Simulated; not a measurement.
**SnPt under changes of volume**

One of the cells (19.814 Å³/atom); the others are scaled copies at fixed shape and fractional positions:

```
CELL_PARAMETERS angstrom
4.10140 0.00000 0.00000
-2.05070 3.55192 0.00000
0.00000 0.00000 5.44050
ATOMIC_POSITIONS crystal
Pt 0.00000 0.00000 0.50000
Pt 0.00000 0.00000 0.00000
Sn 0.66667 0.33333 0.75000
Sn 0.33333 0.66667 0.25000
```

- Program: an electronic-structure code
- Functional: r2SCAN
- Potentials or basis: built-in PAW
- Cutoff: 500 eV (not typed: the program's choice for these potentials)
- k mesh: 8 × 8 × 5
- Occupations: fermi-dirac, width 0.05 eV
- Spin: no spin polarisation

| volume (Å³/atom) | energy over the lowest point (meV/atom) | pressure (GPa) |
| --- | --- | --- |
| 18.625 | 74.07 | 15.7 |
| 19.022 | 41.01 | 11.2 |
| 19.418 | 18.42 | 7.2 |
| 19.814 | 5.10 | 3.7 |
| 20.210 | 0.00 | 0.6 |
| 20.607 | ? | ? |
| 21.003 | 10.78 | -4.6 |

Question: What does the run at 20.607 Å³/atom give?

Answer: Energy over the lowest point 2.17 meV/atom; pressure -2.2 GPa.

Worked out: A Birch-Murnaghan fit of order 3 (a polynomial in V^(-2/3)) to the other rows has its minimum at 20.28 Å³/atom with B0 = V·E''(V) = 147 GPa and B' = 5.1 at fixed shape and positions, which overstates the stiffness. It gives 2.16 meV/atom at 20.607 Å³/atom, against the run's 2.17, and -dE/dV = -2.2 GPa, against -2.2.

Energies are extrapolated to zero smearing.

Caveats: the PAW data sets come from PBE, with cores solved anew for the run's functional, which leaves a small shift of forces and pressure.

Timing: 7 timed runs behind this (r2SCAN single point; inputs of 4 atoms) took 8 to 12 s of wall time each (median 8.9 s), on one thread of Intel Xeon at 2.3 GHz. Launch command: `dft run input.yaml --threads 1 --pin off --max-ram 3584MiB --backend cpu --events-out ev --progress --plain --runs-dir out`. The hosts were shared with other jobs. The program was a development build.
